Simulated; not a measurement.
**LiH2ClO: field gradients at two levels of theory**

Cell: a COD entry, its atoms then relaxed with PBE in this cell.

Space group Cmcm (No. 63); a = 7.5835, b = 7.6807, c = 7.6235 Å.

| site | Wyckoff | site symmetry | x | y | z |
| --- | --- | --- | --- | --- | --- |
| Li1 | 4c | m2m | 0.5000 | 0.8209 | 0.2500 |
| Li3 | 4a | 2/m.. | 0.0000 | 0.0000 | 0.5000 |
| H | 16h | 1 | 0.6012 | 0.8165 | 0.5716 |
| Cl | 8g | ..m | 0.2396 | 0.0288 | 0.2500 |
| O | 8f | m.. | 0.5000 | 0.7662 | 0.5072 |

One atom of each set is listed; the run and its k-mesh use a cell of 20 atoms with edges of 5.40, 5.40, 7.62 Å.

First run. All values are calculated (DFT, PBE, plane waves and PAW, scalar-relativistic, 420 eV cutoff, Γ-centred 4×4×3 k-points, Fermi–Dirac smearing 0.02 eV), not measured.

| site | V_zz (10²¹ V/m²) | η |
| --- | --- | --- |
| Li1 | -0.23 | 0.12 |
| Li3 | -0.20 | 0.12 |
| H | 3.40 | 0.13 |
| Cl | -1.11 | 0.71 |
| O | -13.40 | 0.75 |

Second run. The same atoms and settings, except that the functional is r2SCAN and the cutoff is 500 eV.

(1) What does the second run give?

## Answers

(1) 

```
site    V_zz     η  change of V_zz
 Li1   -0.23  0.11            0.00
 Li3   -0.21  0.10           -0.01
   H    3.31  0.13           -0.09
  Cl   -0.96  0.68           +0.15
   O  -13.82  0.75           -0.42
```

The largest change of V_zz is on O, from -13.40 to -13.82. In per cent, |V_zz| changes by -3 on H, -13 on Cl, +3 on O (all sites that start above 0.5).

With these PAW files V_zz is typically within 2 to 3 % of all-electron values, but misses above 10 % occur on Li. The lattice is static: at room temperature water may turn and average the couplings of its hydrogen. The entry's hydrogen positions were far off; the other atoms hardly move on relaxation.
For the second run: The largest force is 0.5 eV/Å, so the atoms aren't at the calculated equilibrium and relaxing them would move these values.

Cost: of two timed runs behind this (inputs of 20 atoms), the shorter took 39 s of wall time and the longer 60 s, on one thread of Arm Neoverse V1. Launch command: `dft run input.yaml --threads 1 --pin off --max-ram 2560MiB --backend cpu --events-out ev --progress --plain --runs-dir out`. The hosts were shared, so the times are rough. The program was a development build.
